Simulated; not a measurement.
Step by step: TePt, relaxation of cell and atoms

Level of theory: DFT, PBE, PAW with the program's default frozen-core files, scalar-relativistic.

Command: `dft run input.yaml --threads 1 --pin off --max-ram 3072MiB --backend cpu --events-out ev --progress --plain --runs-dir out` The run took about 99 s on 1 thread of a shared machine.

```yaml
crystal:
  lattice:
    - [2.0076423551, 1.1591128542, 6.7486887082]
    - [-2.0076423551, 1.1591128542, 6.7486887082]
    - [0.0, -2.3182257083, 6.7486887082]
  atoms:
    - { symbol: Te, position: [0.598, 0.598, 0.598] }
    - { symbol: Te, position: [0.402, 0.402, 0.402] }
    - { symbol: Pt, position: [0.8703333333, 0.8703333333, 0.8703333333] }
    - { symbol: Pt, position: [0.1296666667, 0.1296666667, 0.1296666667] }
kpoints:
  mp_grid: { grid: [10, 10, 10] }
scf:
  occupations: { method: fermi_dirac, width: 0.05 }
hamiltonian:
  xc: pbe
  pseudopotentials: { kind: paw }
output:
  forces: true
  stress: true
  efg: { contact_densities: true }
  write_density: true
  write_potential: true
  elf: true
  volumetric_format: npy
relax:
  f_tol: 0.005
  max_steps: 80
  cell: {}
```

Spin–orbit coupling is left out, though it moves levels of the heavy atoms by tenths of an eV or more.

The geometry is COD entry 1535251, unchecked; take it as a test cell. It differs from other determinations. The listed cell was then made from it by scaling, straining or moving an atom.

The cutoff is 420 eV; energies and pressures of the walk include the program's estimate of the Pulay term.

Each frame lists the cell vectors (Å), then Cartesian positions (Å) and forces (eV/Å). Free energies count from the first step, -39007.2901 eV.

The walk took 7 evaluations in all; steps that aren't listed are left out.

Step 1: E = 0.0 meV, P = 0.05 GPa

```
cell 2.0076 1.1591 6.7487 -2.0076 1.1591 6.7487 0.0000 -2.3182 6.7487
Te    0.0000    0.0000   12.1071     0.000   0.000  -0.090
Te    0.0000    0.0000    8.1389     0.000   0.000   0.090
Pt    0.0000    0.0000   17.6208     0.000   0.000  -0.087
Pt    0.0000    0.0000    2.6252     0.000   0.000   0.087
```

Step 2: E = +68.6 meV, P = 1.92 GPa, step rejected

```
cell 2.0240 1.1685 6.9643 -2.0240 1.1685 6.9643 0.0000 -2.3371 6.9643
Te    0.0000    0.0000   12.3210     0.000   0.000   0.563
Te    0.0000    0.0000    8.5719     0.000   0.000  -0.563
Pt    0.0000    0.0000   18.1027     0.000   0.000   0.302
Pt    0.0000    0.0000    2.7903     0.000   0.000  -0.302
```

Step 3: E = -6.1 meV, P = -0.01 GPa

```
cell 2.0104 1.1607 6.8478 -2.0104 1.1607 6.8478 0.0000 -2.3214 6.8478
Te    0.0000    0.0000   12.2409     0.000   0.000   0.040
Te    0.0000    0.0000    8.3024     0.000   0.000  -0.040
Pt    0.0000    0.0000   17.8599     0.000   0.000  -0.008
Pt    0.0000    0.0000    2.6834     0.000   0.000   0.008
```

Step 4: E = -6.8 meV, P = 0.24 GPa

```
cell 2.0032 1.1565 6.8877 -2.0032 1.1565 6.8877 0.0000 -2.3131 6.8877
Te    0.0000    0.0000   12.3154     0.000   0.000   0.038
Te    0.0000    0.0000    8.3476     0.000   0.000  -0.038
Pt    0.0000    0.0000   17.9654     0.000   0.000  -0.027
Pt    0.0000    0.0000    2.6976     0.000   0.000   0.027
```

**Question.** How does the relaxation end?

**Answer.** It converges, with a = 4.010 Å, b = 4.010 Å, c = 20.656 Å, α = 90.00°, β = 90.00°, γ = 120.00° (conventional cell, space group R-3m). The last solve (on a basis chosen afresh for the final cell, so its energy is not quite comparable) gives E = -7.4 meV, P = -0.01 GPa:
```
cell 2.0048 1.1575 6.8854 -2.0048 1.1575 6.8854 0.0000 -2.3149 6.8854
Te    0.0000    0.0000   12.3133     0.000   0.000   0.001
Te    0.0000    0.0000    8.3428     0.000   0.000  -0.001
Pt    0.0000    0.0000   17.9585     0.000   0.000  -0.003
Pt    0.0000    0.0000    2.6976     0.000   0.000   0.003
```
